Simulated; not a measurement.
## WN₂: how the energy converges with the cutoff

WN₂, P1, a = 2.921 Å, b = 2.951 Å, c = 7.998 Å, α, β, γ = 89.3°, 90.4°, 120.5°. The program: PBE, PAW, cutoff varied, Γ-centred 10×10×4 mesh on 6 atoms, Gaussian smearing 0.02 eV; no spin polarisation. Single points at one geometry with displaced atoms, the cutoff alone changed; ΔE is the energy at zero smearing over the run at 600 eV. The runs up to 350 eV lie under the cutoff recommended for these PAW datasets.

| cutoff (eV) | ΔE (meV/atom) |
| --- | --- |
| 200 | 3327.21 |
| 250 | 855.29 |
| 300 | 197.92 |
| 350 | 41.91 |
| 420 | ? |

Problem. Assume ΔE falls exponentially with the cutoff, fit y = ln ΔE against x, the cutoff in eV, to the other rows, and predict the missing value.

Solution. y = 8.110, 6.751, 5.288, 3.736. Means x = 275.0, y = 5.9713; Σ(Δx)² = 12500, ΣΔxΔy = -364.6; the slope is their ratio. y = 13.99 − 0.02917 x, a factor of ten per 79 eV. At 420 eV this gives ΔE = 5.69 meV/atom. The run gave 3.75, a ratio of 1.52. Between neighbouring rows the decay runs from a factor of ten per 67 eV to one per 85 eV, so one exponential is only a rough guide.

Cost: 6 runs of about 2.5 core-minutes in all, on Intel Xeon Processor @ 2.70GHz (shared hosts).